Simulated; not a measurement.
**How much do the gradients of KBiF6 depend on the method?**

Cell: an entry of the Crystallography Open Database (COD), ions relaxed with PBE at fixed cell.

```yaml
crystal:
  lattice:
    - [-5.17000, 5.17000, 5.17000]
    - [5.17000, -5.17000, 5.17000]
    - [5.17000, 5.17000, -5.17000]
  atoms:
    - { symbol: K, position: [0.50000, 0.50000, 0.50000] }
    - { symbol: K, position: [0.50000, 0.00000, 0.00000] }
    - { symbol: K, position: [0.00000, 0.50000, 0.00000] }
    - { symbol: K, position: [0.00000, 0.00000, 0.50000] }
    - { symbol: Bi, position: [0.00000, 0.00000, 0.00000] }
    - { symbol: Bi, position: [0.50000, 0.00000, 0.50000] }
    - { symbol: Bi, position: [0.50000, 0.50000, 0.00000] }
    - { symbol: Bi, position: [0.00000, 0.50000, 0.50000] }
    - { symbol: F, position: [0.09105, 0.05218, 0.26153] }
    - { symbol: F, position: [0.29065, 0.82952, 0.23847] }
    - { symbol: F, position: [0.40895, 0.67048, 0.96113] }
    - { symbol: F, position: [0.20935, 0.44782, 0.53887] }
    - { symbol: F, position: [0.26153, 0.09105, 0.05218] }
    - { symbol: F, position: [0.23847, 0.29065, 0.82952] }
    - { symbol: F, position: [0.96113, 0.40895, 0.67048] }
    - { symbol: F, position: [0.53887, 0.20935, 0.44782] }
    - { symbol: F, position: [0.05218, 0.26153, 0.09105] }
    - { symbol: F, position: [0.82952, 0.23847, 0.29065] }
    - { symbol: F, position: [0.67048, 0.96113, 0.40895] }
    - { symbol: F, position: [0.44782, 0.53887, 0.20935] }
    - { symbol: F, position: [0.90895, 0.94782, 0.73847] }
    - { symbol: F, position: [0.70935, 0.17048, 0.76153] }
    - { symbol: F, position: [0.59105, 0.32952, 0.03887] }
    - { symbol: F, position: [0.79065, 0.55218, 0.46113] }
    - { symbol: F, position: [0.73847, 0.90895, 0.94782] }
    - { symbol: F, position: [0.76153, 0.70935, 0.17048] }
    - { symbol: F, position: [0.03887, 0.59105, 0.32952] }
    - { symbol: F, position: [0.46113, 0.79065, 0.55218] }
    - { symbol: F, position: [0.94782, 0.73847, 0.90895] }
    - { symbol: F, position: [0.17048, 0.76153, 0.70935] }
    - { symbol: F, position: [0.32952, 0.03887, 0.59105] }
    - { symbol: F, position: [0.55218, 0.46113, 0.79065] }
```

Atom numbers follow the list; atoms alike are taken as one site, whose name carries the number of the first.

First run. Computed with an electronic-structure code: DFT, PBE, plane waves and PAW, scalar-relativistic, 420 eV cutoff, Γ-centred 4×4×4 k-points, Fermi–Dirac smearing 0.02 eV.

```tsv
site	atom	V_zz (10²¹ V/m²)	η
K	1	2.30	0.00
Bi	5	-4.20	0.00
F	9	18.35	0.04
```

Second run. The same atoms and settings, except that the functional is r2SCAN and the cutoff is 500 eV.

(1) What does the second run give?

## Answers

(1) 

| site | atom | V_zz | η | change of V_zz |
| --- | --- | --- | --- | --- |
| K | 1 | 2.52 | 0.00 | +0.22 |
| Bi | 5 | -4.35 | 0.00 | -0.15 |
| F | 9 | 18.40 | 0.04 | +0.05 |

The largest change of V_zz is on K, from 2.30 to 2.52. In per cent, |V_zz| changes by +9 on K, +4 on Bi, 0 on F (all sites that start above 0.5).

Spin–orbit coupling is left out, which by the program's warning shifts gradients at and beside heavy atoms such as Bi by some per cent, and by up to a factor of two. The database positions were far from equilibrium, so the relaxed structure may not be the compound's real one.
For the second run: The largest force is 0.5 eV/Å, so the atoms aren't at the calculated equilibrium and relaxing them would move these values.

Timing: of two timed runs behind this (inputs of 32 atoms), the shorter needed 2.3 min of wall time and the longer 5.3 min, on one thread of Arm Neoverse V2. Launch command: `dft run input.yaml --threads 1 --pin off --max-ram 3072MiB --backend cpu --events-out ev --progress --plain --runs-dir out`. The hosts were shared, so the times are rough. The program was a development build.
